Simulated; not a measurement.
CrB$_{2}$, one cell by several methods

```
Cr B
1.0
     2.97000    0.00000    0.00000
    -1.48500    2.57210    0.00000
     0.00000    0.00000    3.07000
Cr B
1 2
Direct
  0.00000 0.00000 0.00000
  0.33333 0.66667 0.50000
  0.66667 0.33333 0.50000
```

Atoms are numbered in the order listed.

The cell comes from COD entry 1510641, which wasn't checked; take it as a given geometry.

The magnetic state is the one reached from the start moments; no search over orders was made, so it needn't be the ground state.

Methods: DFT, PBE, PAW with the program's default frozen-core files, scalar-relativistic; DFT, PBE, all-electron LAPW, scalar-relativistic.

For PAW: a Γ-centred 14×14×12 k mesh, Fermi–Dirac smearing of 0.05 eV, cutoff 420 eV, spin-polarised from start moments Cr1 3 μB. LAPW targets a basis error of 1 meV/atom. The runs share mesh, smearing and spin set-up. Plane-wave (PAW) pressures include the program's estimate of the Pulay term.

Stress and pressure are positive in compression.

Levels count from the Fermi level.

```json
{"quantity": "pressure (GPa)", "PAW": "-4.51", "LAPW": "-4.52"}
{"quantity": "stress xx (GPa)", "PAW": "-3.55", "LAPW": "-3.58"}
{"quantity": "stress zz (GPa)", "PAW": "-6.42", "LAPW": "-6.41"}
{"quantity": "moment of the cell (μB)", "PAW": "1.217", "LAPW": "1.214"}
{"quantity": "highest filled spin-up level at A (eV)", "PAW": "-0.659", "LAPW": "?"}
{"quantity": "lowest empty spin-up level at A (eV)", "PAW": "6.605", "LAPW": "6.606"}
{"quantity": "highest filled spin-up level at K (eV)", "PAW": "-0.567", "LAPW": "?"}
{"quantity": "lowest empty spin-up level at K (eV)", "PAW": "5.606", "LAPW": "5.615"}
{"quantity": "highest filled spin-up level at L (eV)", "PAW": "?", "LAPW": "-0.275"}
{"quantity": "lowest empty spin-up level at L (eV)", "PAW": "0.095", "LAPW": "0.098"}
```

(1) Fill in "PAW" for the row "highest filled spin-up level at L (eV)".

(2) Fill in "LAPW" for the row "highest filled spin-up level at K (eV)".

(3) Give the missing entry: row "highest filled spin-up level at A (eV)", column "LAPW".

Answers

(1) -0.263.

(2) -0.578.

(3) -0.669.

Of two timed runs behind this (inputs of 3 atoms), the shorter took 28 s of wall time and the longer 64 s, on one thread of Arm Neoverse V2. Launch command: `dft run input.yaml --threads 1 --pin off --max-ram 6144MiB --backend cpu --events-out ev --progress --plain --runs-dir out`. The hosts were shared with other jobs. The program was a development build.
